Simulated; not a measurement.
# TiAs: the effect of functional

The system is TiAs.

```
CELL_PARAMETERS angstrom
3.70456 0.00000 0.00000
-1.85228 3.20824 0.00000
0.00000 0.00000 6.06356
ATOMIC_POSITIONS crystal
As 0.33333 0.66667 0.25000
As 0.66667 0.33333 0.75000
Ti 0.00000 0.00000 0.00000
Ti 0.00000 0.00000 0.50000
```

The cell is a database's computed one.

The cell isn't the ideal one: volume scaled by 1.02.

Alike in all runs:

- Program: an electronic-structure code
- Task: single point
- Potentials or basis: built-in PAW
- k mesh: 8 × 8 × 5
- Occupations: fermi-dirac, width 0.05 eV
- Spin: no spin polarisation

```csv
functional,cutoff,pressure (GPa)
LDA,420 eV (not typed: the program's choice for these potentials),-8.8
PBEsol,420 eV (not typed: the program's choice for these potentials),?
r2SCAN,500 eV (not typed: the program's choice for these potentials),-2.5
```

Problem. What does the run with functional PBEsol give?

Solution. Pressure -5.7 GPa.

Caveats: the PAW data sets come from PBE, with cores solved anew for the run's functional, which leaves a small shift of forces and pressure.

Wall times with 4 atoms in the input: PBEsol single point, 3.4 s; LDA single point, 3.4 s; r2SCAN single point, 7.3 s. They ran on 2 threads of Intel Xeon at 2.7 GHz. Each time covers all that its run computed. The hosts were shared with other jobs. The program was a development build.
